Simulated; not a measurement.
## WS2 with Nb replacing W: gradients before and after relaxing the atoms

Start: a supercell of WS2 (space group P6_3/mmc) built from a structure deposited in the COD (the entry's cell lengths or inner coordinates differ somewhat from later room-temperature determinations), with all atoms left at the host's positions.

Space group P-6m2 (No. 187); a = 9.5400, c = 12.5000 Å, γ = 120.00°.

```
site  Wyckoff  site symmetry       x       y       z
  Nb       1a           -6m2  0.0000  0.0000  0.0000
  W2       6l            m..  0.0000  0.3333  0.0000
  W6       1c           -6m2  0.3333  0.6667  0.0000
  W8       1e           -6m2  0.6667  0.3333  0.0000
 W10       3k            mm2  0.1111  0.8889  0.5000
 W12       3k            mm2  0.1111  0.5556  0.5000
 W14       3k            mm2  0.4444  0.2222  0.5000
 S19       2g            3m.  0.0000  0.0000  0.3750
 S20      12o              1  0.0000  0.3333  0.3750
 S24       2h            3m.  0.3333  0.6667  0.3750
 S26       2i            3m.  0.6667  0.3333  0.3750
 S28       6n            .m.  0.1111  0.8889  0.8750
 S30       6n            .m.  0.1111  0.5556  0.8750
 S32       6n            .m.  0.4444  0.2222  0.8750
```

One atom of each set is listed.

Method: Kohn–Sham DFT, PBE, plane waves and PAW, scalar-relativistic, 420 eV cutoff, Γ-centred 3×3×2 k-points, Fermi–Dirac smearing 0.01 eV, cell charge +1.

The largest force at the start is 0.58 eV/Å. Relaxing the ions at fixed cell moves them by 0.039 Å at most (atom 29, S) and 0.014 Å rms.

| site | moved (Å) | first shell before | first shell after | V_zz before (10²¹ V/m²) | η before |
| --- | --- | --- | --- | --- | --- |
| Nb | 0.000 | 6 S at 2.41 Å | 6 S at 2.45 Å | -6.98 | 0.00 |
| W2 | 0.011 | 6 S at 2.41 Å | 6 S at 2.41 Å | -15.25 | 0.31 |
| W6 | 0.000 | 6 S at 2.41 Å | 6 S at 2.41 Å | -16.15 | 0.00 |
| W8 | 0.000 | 6 S at 2.41 Å | 6 S at 2.41 Å | -16.11 | 0.00 |
| W10 | 0.000 | 6 S at 2.41 Å | 6 S at 2.41 Å | -17.02 | 0.00 |
| W12 | 0.000 | 6 S at 2.41 Å | 6 S at 2.41 Å | -16.87 | 0.00 |
| W14 | 0.000 | 6 S at 2.41 Å | 6 S at 2.41 Å | -16.85 | 0.00 |
| S28 | 0.039 | 2 W at 2.41 Å, 1 Nb at 2.41 Å | 2 W at 2.41 Å, 1 Nb at 2.45 Å | -5.04 | 0.57 |
| S30 | 0.005 | 3 W at 2.41 Å | 3 W at 2.41 Å | -4.25 | 0.03 |
| S32 | 0.005 | 3 W at 2.41 Å | 3 W at 2.41 Å | -4.19 | 0.07 |

Task: What are V_zz and η after the relaxation?

Result: 

| site | V_zz after | η after | change of V_zz |
| --- | --- | --- | --- |
| Nb | -5.63 | 0.00 | +1.35 |
| W2 | -15.57 | 0.31 | -0.32 |
| W6 | -15.64 | 0.00 | +0.51 |
| W8 | -16.37 | 0.00 | -0.26 |
| W10 | -16.84 | 0.00 | +0.18 |
| W12 | -16.66 | 0.00 | +0.21 |
| W14 | -16.62 | 0.00 | +0.23 |
| S28 | -4.52 | 0.61 | +0.52 |
| S30 | -4.14 | 0.02 | +0.11 |
| S32 | -4.30 | 0.03 | -0.11 |

The largest change of V_zz is on Nb, from -6.98 to -5.63. In per cent, |V_zz| changes by -19 on Nb, -3 to +2 on W, -10 to +3 on S (all sites that start above 2). The table leaves out 4 of the 14 sites, with |V_zz| up to 4.44; their tensors move by 0.11 at most along any direction. The statements above cover all sites.

The run isn't spin-polarised, and a state with spin may lie lower. The defect repeats with the cell of 54 atoms, so it feels its images: sites between two images don't show the values beside a lone defect, and zeros or small values of η there can come from the images' arrangement. S and W carry a gradient in the pure host already, so the values there aren't the defect's effect alone. A uniform background compensates the cell's charge. The defect cell has no gap above 0.1 eV on its mesh, so the values can hang on the smearing and the k-mesh. Without spin–orbit coupling the gradients at and beside W can be off by some per cent, at some sites by more.
Before: The neighbours have not yet relaxed around the defect (largest force 0.58 eV/Å), so a real crystal will differ.
After: The relaxation keeps the site symmetry -6m2 of the start, so the impurity can't leave its site; a distortion that would localise the partly filled state isn't explored.

Run times: of two timed runs behind this (inputs of 54 atoms), the shorter needed 71 s of wall time and the longer 3.1 min, on 4 threads of Arm Neoverse V2. Launch command: `dft run input.yaml --threads 4 --pin off --max-ram 8192MiB --backend cpu --events-out ev --progress --plain --runs-dir out`. The machines were shared, so the times are rough. The program was a development build.
